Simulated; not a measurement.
Set up this calculation, as the native input.

```yaml
Task: single point
Functional: PBE
Potentials_or_basis: built-in PAW
Cutoff: "420 eV (not typed: the program's choice for these potentials)"
k_mesh: 8 × 8 × 8
Occupations: fermi-dirac, width 0.05 eV
Spin: collinear spin, ferromagnetic start
Starting_moments: "[4.5, 4.5, 4.5, 4.5, 0.0, 0.0] μB"
```

The system is Fe2B.

```
CELL_PARAMETERS angstrom
-2.54950 2.54950 2.12000
2.54950 -2.54950 2.12000
2.54950 2.54950 -2.12000
ATOMIC_POSITIONS crystal
Fe 0.66700 0.83300 0.50000
Fe 0.83300 0.33300 0.16600
Fe 0.33300 0.16700 0.50000
Fe 0.16700 0.66700 0.83400
B 0.25000 0.25000 0.00000
B 0.75000 0.75000 0.00000
```

One way to write it, as run:

input.yaml

```yaml
crystal:
  lattice:
    - [-2.5495, 2.5495, 2.12]
    - [2.5495, -2.5495, 2.12]
    - [2.5495, 2.5495, -2.12]
  atoms:
    - { symbol: Fe, position: [0.667, 0.833, 0.5], spin: 4.5 }
    - { symbol: Fe, position: [0.833, 0.333, 0.166], spin: 4.5 }
    - { symbol: Fe, position: [0.333, 0.167, 0.5], spin: 4.5 }
    - { symbol: Fe, position: [0.167, 0.667, 0.834], spin: 4.5 }
    - { symbol: B, position: [0.25, 0.25, 0.0] }
    - { symbol: B, position: [0.75, 0.75, 0.0] }
hamiltonian:
  xc: pbe
  pseudopotentials: { kind: paw }
magnetization:
  spin_polarized: true
kpoints:
  mp_grid: { grid: [8, 8, 8] }
scf:
  occupations: { method: fermi_dirac, width: 0.05 }
output:
  forces: true
  stress: true
  eigenvalues: true
```

Potentials or basis: built-in PAW.

The run is started by

```console
$ dft run input.yaml --threads 2 --pin off --max-ram 5120MiB --backend cpu --events-out ev --progress --plain --runs-dir out
```

Results of the run:

```json
{"Pressure": "-4.9 GPa", "Largest force": "0.008 eV/Å", "Band gap on the k mesh": "none (metal or under the smearing width)", "Net moment": "7.54 μB per cell", "Absolute moment": "8.43 μB per cell", "Site moments": "Fe +1.93; B -0.12 μB"}
```

It took 13 s on 2 threads of Arm Neoverse V2, with other jobs on the host, peak memory 0.58 GiB.
